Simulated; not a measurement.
TiCo under changes of volume

One of the cells (13.313 Å³/atom); the others are scaled copies at fixed shape and fractional positions:

```xyz
2
Lattice="2.9861 0.0000 0.0000 0.0000 2.9861 0.0000 0.0000 0.0000 2.9861" Properties=species:S:1:pos:R:3 pbc="T T T"
Co    1.4931    1.4931    1.4931
Ti    0.0000    0.0000    0.0000
```

The cell comes from a database or a generator and needn't be the stable form of this composition.

```yaml
Program: an electronic-structure code
Functional: r2SCAN
Potentials_or_basis: all-electron LAPW, scalar-relativistic
Cutoff: 279 eV (chosen from the basis error)
Basis_error_allowed: 0.001 eV/atom
k_mesh: 9 × 9 × 9
Occupations: fermi-dirac, width 0.05 eV
Spin: collinear spin, ferromagnetic start
Starting_moments: "[2.0, 1.0] μB"
```

```tsv
volume (Å³/atom)	energy over the lowest point (meV/atom)	pressure (GPa)
12.515	?	?
12.781	13.77	7.8
13.047	4.03	4.0
13.313	0.00	0.7
13.580	1.21	-2.3
13.846	7.23	-5.1
14.112	17.71	-7.6
```

Q: What does the run at 12.515 Å³/atom give?

A: Energy over the lowest point 30.09 meV/atom; pressure 11.9 GPa.

Worked out: A Birch-Murnaghan fit of order 3 (a polynomial in V^(-2/3)) to the other rows has its minimum at 13.38 Å³/atom with B0 = V·E''(V) = 155 GPa and B' = 3.2. It gives 29.68 meV/atom at 12.515 Å³/atom, against the run's 30.09, and -dE/dV = 11.6 GPa, against 11.9.

Energies are extrapolated to zero smearing.

Caveats: the starting moments weren't kept.

Timing: 7 timed runs behind this (r2SCAN single point; inputs of 2 atoms) needed 11 to 13 s of wall time each (median 11 s), on 2 threads of AMD EPYC 9R45 (Zen 5). Launch command: `dft run input.yaml --threads 2 --pin off --max-ram 6144MiB --backend cpu --events-out ev --progress --plain --runs-dir out`. The hosts were shared, and the program was a development build.
